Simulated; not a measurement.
CaNi2P2 under changes of volume

One of the cells (14.085 Å³/atom); the others are scaled copies at fixed shape and fractional positions:

```
CELL_PARAMETERS angstrom
-1.94466 1.94466 4.65563
1.94466 -1.94466 4.65563
1.94466 1.94466 -4.65563
ATOMIC_POSITIONS crystal
Ni 0.25000 0.75000 0.50000
Ni 0.75000 0.25000 0.50000
Ca 0.00000 0.00000 0.00000
P 0.37561 0.37561 0.00000
P 0.62439 0.62439 0.00000
```

The cell comes from a database or a generator and needn't be the stable form of this composition.

- Program: an electronic-structure code
- Functional: PBE
- Potentials or basis: built-in PAW
- Cutoff: 420 eV (not typed: the program's choice for these potentials)
- k mesh: 10 × 10 × 10
- Occupations: fermi-dirac, width 0.05 eV
- Spin: collinear spin, ferromagnetic start
- Starting moments: [1.0, 1.0, 0.0, 0.0, 0.0] μB

```csv
volume (Å³/atom),energy over the lowest point (meV/atom),pressure (GPa),largest force (eV/Å)
13.240,?,?,?
13.522,23.03,9.0,0.378
13.803,10.10,5.8,0.250
14.085,2.61,2.9,0.132
14.367,0.00,0.2,0.021
14.648,1.74,-2.1,0.081
14.930,7.39,-4.2,0.177
```

**Question.** What does the run at 13.240 Å³/atom give?

**Answer.** Energy over the lowest point 42.04 meV/atom; pressure 12.7 GPa; largest force 0.516 eV/Å.

Worked out: A Birch-Murnaghan fit of order 3 (a polynomial in V^(-2/3)) to the other rows has its minimum at 14.39 Å³/atom with B0 = V·E''(V) = 125 GPa and B' = 4.8 at fixed shape and positions, which overstates the stiffness. It gives 42.13 meV/atom at 13.240 Å³/atom, against the run's 42.04, and -dE/dV = 12.7 GPa, against 12.7.

Energies are extrapolated to zero smearing.

Caveats: the starting moments weren't kept.

Time and hardware: 7 timed runs behind this (PBE single point; inputs of 5 atoms) took 26 to 33 s of wall time each (median 30 s), on 2 threads of Intel Xeon Platinum 8259CL (Skylake/Cascade Lake). Launch command: `dft run input.yaml --threads 2 --pin off --max-ram 5120MiB --backend cpu --events-out ev --progress --plain --runs-dir out`. The hosts were shared with other jobs. The program was a development build.
